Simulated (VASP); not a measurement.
Crystal: ThAs.

```
CELL_PARAMETERS angstrom
0.00000 2.98600 2.98600
2.98600 0.00000 2.98600
2.98600 2.98600 0.00000
ATOMIC_POSITIONS crystal
Th 0.00000 0.00000 0.00000
As 0.50000 0.50000 0.50000
```

Base run:

| Quantity | Value |
| --- | --- |
| Program | VASP 6.6.1 |
| Functional | SCAN |
| Potentials or basis | VASP PAW PBE potentials, release 64 (Th, As) |
| Cutoff | 520 eV |
| k mesh | 8 × 8 × 8 |
| Occupations | fermi-dirac, width 0.05 eV |
| Spin | no spin polarisation |

Its results: pressure 1.0 GPa.

Q: After a change of settings the same cell gave: pressure 2.2 GPa. Which change was it?
A. functional from SCAN to PBE
B. functional from SCAN to BLYP
C. functional from SCAN to PBEsol
D. functional from SCAN to AM05

A: A.

Caveats: the PAW data sets were made with another functional, which shifts forces and pressure a little (some runs).

Timing: 12 timed runs behind this (inputs of 2 atoms) took 36 s to 2.6 min of wall time each (median 40 s), on one MPI rank of Intel Xeon 6975P-C (Granite Rapids). The hosts were shared with other jobs, which can slow a run.
